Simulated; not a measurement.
All numbers below come from an electronic-structure code, DFT PBE, scalar-relativistic, plane waves, PAW. Settings: cutoff 420 eV, Γ-centred meshes spaced at most about 0.3 Å⁻¹, and about 0.25 Å⁻¹ or finer for metals (2π included), Gaussian smearing. Spin is collinear.

Each guess is relaxed in cell and atoms at zero pressure, on a coarse mesh first where it starts far from rest and then on a converged one. The steps can't lower the symmetry of the start, but it can rise. Energies are static (0 K, no zero-point motion).

Two unrelaxed guesses for Mn₂Co₃Ge:

A. (collinear spin from parallel moments)

```
Mn Co Ge
1.0
     1.96027    1.13176    5.99471
    -1.96027    1.13176    5.99471
     0.00000   -2.26352    5.99471
Mn Co Ge
2 3 1
Cartesian
  0.0000 0.0000 7.2686
  0.0000 0.0000 10.7155
  0.0000 0.0000 1.9110
  0.0000 0.0000 16.0731
  0.0000 0.0000 8.9921
  0.0000 0.0000 0.0000
```

B. (collinear spin from parallel moments)

```
Mn Co Ge
1.0
     4.25403    0.00000    0.00000
     0.00000    3.81749    2.45438
     0.00000   -3.81749    2.45438
Mn Co Ge
2 3 1
Cartesian
  0.0000 -2.0458 3.2584
  0.0000 2.0458 3.2584
  2.1270 -1.6565 2.1837
  2.1270 1.6565 2.1837
  0.0000 0.0000 4.7457
  2.1270 0.0000 2.4758
```

Problem. Which guess leads to the lower structure, and by how much?

Solution. B ends lower, by 0.37 eV/atom. A: R-3m at 13.3 Å³/atom → R-3m at 14.2 Å³/atom; B: Amm2 at 13.3 Å³/atom → Amm2 at 11.3 Å³/atom. Counting Co or Mn atoms around Ge (for each partner element, those within 1.25 times its shortest distance or 1.15 times the sum of covalent radii, where it is the nearest in units of that sum or under 1.3), the end of A has Ge 8 and the end of B has Ge 12. End of A. Conventional cell: a = 3.822 Å, c = 20.222 Å. Mn has 1 Co at 2.33 Å, 3 Ge at 2.44 Å, 3 Co at 2.66 Å and 3 Mn at 3.03 Å; Ge is surrounded by 6 Mn at 2.44 Å and 2 Co at 2.53 Å; Co on a site of symmetry 3m has 3 Co at 2.36 Å, 1 Ge at 2.53 Å, 3 Mn at 2.66 Å and 3 Co at 2.77 Å; 1 more site not described. End of B. Conventional cell: a = 4.134 Å, b = 7.578 Å, c = 4.333 Å. Mn has 3 Mn at 2.47–2.61 Å, 7 Co at 2.48–2.53 Å and 2 Ge at 2.58 Å; Ge is surrounded by 8 Co at 2.47–2.53 Å and 4 Mn at 2.58 Å; Co on a site of symmetry m has 4 Mn at 2.48–2.53 Å, 3 Ge at 2.50–2.53 Å and 5 Co at 2.51–2.55 Å; 1 more site not described.

Ends held by symmetry can be saddle points. Neither end is the lowest form computed: that has space group P6_3/mmc (No. 194), is reached from a Materials Project cell and lies 29 meV/atom below the better end. The magnetic state reached may not be the lowest. Some types were kept out of the candidates beforehand, so the set may lack a known form.
